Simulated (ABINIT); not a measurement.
TiSi:

```xyz
2
Lattice="1.8162 -2.1176 0.0000 1.8162 2.1176 0.0000 0.0000 0.0000 3.8039" Properties=species:S:1:pos:R:3 pbc="T T T"
Ti    1.8162    0.0000    0.0000
Si    0.0000    0.0000    1.9020
```

The cell comes from a database or a generator and needn't be the stable form of this composition.

| Item | Value |
| --- | --- |
| Program | ABINIT 10.8.3 (patched build) |
| Task | relaxation of cell and atoms |
| Functional | PBE |
| Dispersion | D3(BJ) |
| Potentials or basis | JTH PAW PBE v2.0 |
| Cutoff | 408 eV |
| k mesh | 10 × 10 × 7 |
| Occupations | fermi-dirac, width 0.05 eV |
| Spin | no spin polarisation |

At the start: pressure -6.1 GPa; volume 14.63 Å³/atom.

**Question.** Where does the relaxation end?

**Answer.** Over 10 steps the energy falls by 14.4 meV/atom and the volume is 13.92 Å³/atom (-4.9 %); space group Cmmm (No. 65, to 0.05 Å).

Step by step:
```tsv
step	energy change (eV)	largest force (eV/Å)	pressure (GPa)	volume (Å³)
1	0.0000	0.0000	-6.09	29.26
2	-0.0168	0.0000	-3.67	28.72
3	-0.0262	0.0000	0.24	27.93
4	-0.0267	0.0000	0.12	27.94
5	-0.0288	0.0000	-0.07	27.86
6	-0.0288	0.0000	-0.02	27.86
7	-0.0288	0.0000	0.03	27.85
8	-0.0289	0.0000	0.05	27.84
9	-0.0289	0.0000	0.02	27.84
10	-0.0289	0.0000	0.01	27.84
```

Final structure:
```yaml
crystal:
  lattice:
    - [1.78882, -2.05108, 0.00000]
    - [1.78882, 2.05108, 0.00000]
    - [0.00000, 0.00000, 3.79392]
  atoms:
    - { symbol: Ti, position: [0.50000, 0.50000, 0.00000] }
    - { symbol: Si, position: [0.00000, 0.00000, 0.50000] }
```

Caveat: pairwise dispersion overbinds metals, which lowers pressure and volume.

Run time: the PBE+D3(BJ) cell relaxation behind this (2 atoms in its input) took 4.6 min of wall time on one thread of Arm Neoverse V1. The command was `abinit run.abi > log 2>&1`. The host was shared with other jobs.
